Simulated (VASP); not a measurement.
Runs of VASP 6.6.1 on KCoF3. The structure is cubic, space group Pm-3m (No. 221). Conventional cell: a = 4.071 Å, b = 4.071 Å, c = 4.071 Å, α = 90.00°, β = 90.00°, γ = 90.00°. Around K (site symmetry m-3m) lie 12 F at 2.88 Å. Co (site symmetry m-3m) has 6 F at 2.04 Å as nearest neighbours. F (site symmetry 4/mmm) has 2 Co at 2.04 Å as nearest neighbours. 

```csv
spin,fixed moment (μB),gap on the mesh (eV),pressure (GPa),moment (μB)
off,-,none,-7.9,-
"collinear, typed start",1.5,-,(a),1.50
"collinear, typed start",-,none,-3.2,(b)
"collinear, twin_end start",3.3,-,-2.0,3.30
```

Alike in all rows: task single point; level PBEsol+U; potentials or basis VASP PAW PBE potentials, release 64 (K_sv, Co, F); Co d U = 6.0 eV; cell as given; k mesh 5 × 5 × 5; cutoff (eV) 520; smearing gaussian 0.05 eV.

Question: Fill in the values left out.

Answer: (a) -5.9; (b) 3.00.

Caveats: the PAW data sets were made with another functional, which shifts forces and pressure a little; a cell with one magnetic atom can't hold antiferromagnetic order, which such compounds often take (some runs); the total moment is fixed, so each spin has its own Fermi level (some runs); an odd number of electrons without spin polarisation forces a metal (some runs); a magnetic or distorted state may lie lower (some runs); U without spin polarisation on a metal has little footing (some runs).

A gap of «none» marks a metal or a gap under the smearing width.

Cost: 4 timed runs behind this (PBEsol+U single point; inputs of 5 atoms) took 14 to 37 s of wall time each, on one MPI rank of Intel Xeon 6975P-C (Granite Rapids). Launch command: `mpirun -np 1 vasp_std > vasp.out`. The hosts were shared with other jobs.
